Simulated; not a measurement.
Runs of the program on MnI2. Symmetry: P-3m1, No. 164, trigonal system. The conventional cell has a = 4.160 Å, b = 4.160 Å, c = 6.820 Å, α = 90.00°, β = 90.00°, γ = 120.00°. I (site symmetry 3m) has 3 Mn at 2.95 Å as nearest neighbours. Around Mn (site symmetry -3m) lie 6 I at 2.95 Å.

```tsv
level	gap on the mesh (eV)	pressure (GPa)	moment (μB)	largest force (eV/Å)
LDA	(a)	-4.0	5.00	0.66
r2SCAN	2.14	-0.6	5.00	0.36
PBEsol	(b)	-2.5	5.00	0.53
PBE	1.18	-0.5	5.00	0.38
```

Alike in all rows: task band structure; potentials or basis all-electron LAPW, scalar-relativistic; spin collinear, ferromagnetic start; cell as given; k mesh 7 × 7 × 4; cutoff (eV) 190; smearing fermi-dirac 0.05 eV; basis error allowed 0.002 eV/atom.

Fill in the values left out.

(a) 0.89; (b) 1.12.

Caveats: spin-orbit coupling is left out, which moves the levels of the heavy elements; the cell's inner coordinates are idealised or old, which leaves forces on the atoms; this functional lacks dispersion, which binds the layers, so the pressure and a relaxed spacing across them are unreliable (some runs).

A k mesh can miss the band edges, and the runs leave out spin-orbit coupling on I.

Wall-clock times with 3 atoms in the input: LDA band structure, 20 s; PBE band structure, 21 s; PBEsol band structure, 22 s; r2SCAN band structure, 29 s. They ran on 4 threads of Arm Neoverse V1. This isn't a like-for-like benchmark. The hosts were shared, so the times are rough. The program was a development build.
